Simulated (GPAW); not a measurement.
Sn:

```
CELL_PARAMETERS angstrom
0.00000 3.23334 3.23334
3.23334 0.00000 3.23334
3.23334 3.23334 0.00000
ATOMIC_POSITIONS crystal
Sn 0.75000 0.75000 0.75000
Sn 0.50000 0.50000 0.50000
```

This isn't the form of Sn at room conditions, which is tetragonal (white tin).

```yaml
Program: GPAW 26.7.0
Task: relaxation of cell and atoms
Functional: PBEsol
Potentials_or_basis: PAW data sets generated in the run's folder for this functional
Cutoff: 600 eV
Basis: pw
k_mesh: 7 × 7 × 7
Occupations: fermi-dirac, width 0.05 eV
Spin: no spin polarisation
```

At the start: pressure 1.3 GPa; volume 33.80 Å³/atom.

Question: How do energy, volume and symmetry change on relaxing?

Answer: Over 10 steps the energy falls by 3.7 meV/atom and the volume is 34.84 Å³/atom (+3.1 %); space group Fd-3m (No. 227, to 0.05 Å).

Step by step:
```tsv
step	energy change (eV)	largest force (eV/Å)	pressure (GPa)	volume (Å³)
1	0.0000	0.0000	1.27	67.61
2	-0.0020	0.0000	1.08	67.88
3	-0.0049	0.0000	0.73	68.39
4	-0.0070	0.0000	0.30	69.06
5	-0.0073	0.0000	-0.16	69.80
6	-0.0073	0.0000	-0.15	69.79
7	-0.0073	0.0000	-0.14	69.78
8	-0.0073	0.0000	-0.13	69.75
9	-0.0073	0.0000	-0.11	69.72
10	-0.0074	0.0000	-0.08	69.68
```

Final structure:
```xyz
2
Lattice="0.0000 3.2661 3.2661 3.2661 0.0000 3.2661 3.2661 3.2661 0.0000" Properties=species:S:1:pos:R:3 pbc="T T T"
Sn    4.8991    4.8991    4.8991
Sn    3.2661    3.2661    3.2661
```

Caveat: the real-space grid changes only in steps as the cell moves.

Cost: the PBEsol cell relaxation behind this (2 atoms in its input) took 4.4 min of wall time on one thread of Arm Neoverse N1. The host was shared with other jobs.
